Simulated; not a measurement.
Band structure of IrW

```yaml
crystal:
  lattice:
    - [4.45200, 0.00000, 0.00000]
    - [0.00000, 2.76000, 0.00000]
    - [0.00000, 0.00000, 4.81100]
  atoms:
    - { symbol: Ir, position: [0.25000, 0.50000, 0.66700] }
    - { symbol: Ir, position: [0.75000, 0.50000, 0.33300] }
    - { symbol: W, position: [0.25000, 0.00000, 0.16700] }
    - { symbol: W, position: [0.75000, 0.00000, 0.83300] }
```

Atoms are numbered in the order listed.

The conventional cell has a = 4.452 Å, b = 2.760 Å, c = 4.811 Å, α = 90.00°, β = 90.00°, γ = 90.00°. Ir (atom 1) has 8 W at 2.74 to 2.77 Å and 4 Ir at 2.75 to 2.76 Å as nearest neighbours. W (atom 3) is surrounded by 8 Ir at 2.74 to 2.77 Å and 4 W at 2.75 to 2.76 Å.

The cell comes from COD entry 1523681, which wasn't checked; take it as a given geometry.

Spin–orbit coupling is left out, though it moves levels of the heavy atoms by tenths of an eV or more.

Theory: DFT, PBE, all-electron LAPW, scalar-relativistic.

The runs use a Γ-centred 8×13×8 k mesh, Fermi–Dirac smearing of 0.05 eV, basis error target 1 meV/atom, no spin polarisation.

Points in fractions of the reciprocal vectors of this cell: Γ (0, 0, 0), X (0.5, 0, 0), S (0.5, 0.5, 0), Y (0, 0.5, 0), Z (0, 0, 0.5), U (0.5, 0, 0.5), R (0.5, 0.5, 0.5), T (0, 0.5, 0.5). The path joins them by straight lines in the order Γ–X–S–Y–Γ–Z–U–R–T; legs that retrace an earlier one aren't tabulated. Energies are in eV from the Fermi level.

Q: Is there a gap?

A: none: bands cross the Fermi level, a metal.

Q: List the levels between -14 and 8 eV at the symmetry points.

A: 
Γ: -10.04, -6.94, -6.37, -6.18, -5.65, -2.79, -2.74, -2.42 (×2), -2.15, -1.72, -1.46, -1.30, -1.06, -0.87, -0.29, 0.43, 2.93, 3.12, 3.59, 4.22, 4.40, 5.59, 6.31
X: -7.75 (×2), -6.55 (×2), -4.80 (×2), -2.89 (×2), -2.55 (×2), -1.98 (×2), -0.96 (×2), 0.51 (×2), 1.69 (×2), 2.59 (×2), 4.09 (×2), 4.40 (×2)
S: -5.69 (×2), -5.46 (×2), -3.98 (×2), -3.72 (×2), -3.09 (×2), -2.03 (×2), -1.38 (×2), -0.08 (×2), 2.02 (×2), 4.11 (×2), 5.20 (×2), 7.16 (×2)
Y: -5.52, -5.50, -5.18, -5.16, -4.59, -4.52, -4.43, -4.01, -3.38, -2.77, -2.35, -1.35, -1.22, -0.82, -0.20, 1.37, 2.38, 2.59, 3.09, 4.13, 4.63, 6.65, 7.07
Z: -8.04, -7.76, -5.74, -5.68, -4.40, -4.10, -3.37, -2.96, -2.31, -2.28, -1.88, -1.66, -1.39, -1.07, -0.97, -0.93, -0.85, 1.11, 1.77, 2.22, 3.19, 4.53, 7.08, 7.91
U: -6.58 (×2), -6.00 (×2), -4.64 (×2), -3.62 (×2), -2.49 (×2), -1.87 (×2), -1.84 (×2), -0.91 (×2), 1.68 (×2), 1.77 (×2), 3.40 (×2), 3.72 (×2)
R: -6.59 (×2), -6.57 (×2), -4.59 (×4), -1.12 (×2), 0.20 (×2), 0.47 (×2), 0.90 (×2), 2.09 (×2), 3.99 (×2), 4.20 (×2), 5.32 (×2)
T: -6.36, -6.29, -6.26, -6.06, -5.77, -5.38, -3.43, -2.97, -2.35, -1.96, -1.88, -1.10, -0.94, -0.51, 1.96, 2.18, 2.48, 4.14, 4.27, 4.70, 4.82, 5.97, 6.89, 7.29

Time and hardware: the run behind this (4 atoms in its input) took 16 min of wall time on one thread (processor not recorded). The program was a development build.
